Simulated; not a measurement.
SnS: convergence with basis error

The system is SnS.

```xyz
2
Lattice="0.0000 2.9000 2.9000 2.9000 0.0000 2.9000 2.9000 2.9000 0.0000" Properties=species:S:1:pos:R:3 pbc="T T T"
Sn    2.9000    2.9000    2.9000
S     0.0000    0.0000    0.0000
```

Measurements of this composition are mostly on another form, of space group No. 62.

- Program: an electronic-structure code
- Task: convergence study
- Functional: PBE
- Potentials or basis: all-electron LAPW, scalar-relativistic
- Cutoff: 115 eV (chosen from the basis error)
- Basis error allowed: 0.03 eV/atom
- k mesh: 8 × 8 × 8
- Occupations: fermi-dirac, width 0.05 eV
- Spin: no spin polarisation

These are the settings of the first run; the series varies basis error, with any setting tied to it.

Hardware: 1 thread of Intel(R) Xeon(R) Platinum 8375C CPU @ 2.90GHz (Ice Lake), on a shared host.

```csv
basis error,"energy less the tightest run, at zero smearing (meV/atom)",pressure (GPa),SCF cycles,CPU time (s),peak memory (GiB)
0.03 eV/atom,8.49,1.35,7,2.2,0.25
0.01 eV/atom,2.77,1.32,7,2.7,0.27
0.003 eV/atom,0.81,1.31,7,3.4,0.28
0.001 eV/atom,0.24,1.30,7,4.1,0.3
0.0003 eV/atom,0.05,1.30,7,4.9,0.32
0.0001 eV/atom,0.00,1.30,7,6.5,0.36
```

Against the tightest run, the energy stays within 1 meV/atom from 0.003 eV/atom on; the pressure stays within 0.1 GPa from 0.03 eV/atom on. The tightest run that finished is the yardstick and may itself not be fully converged.
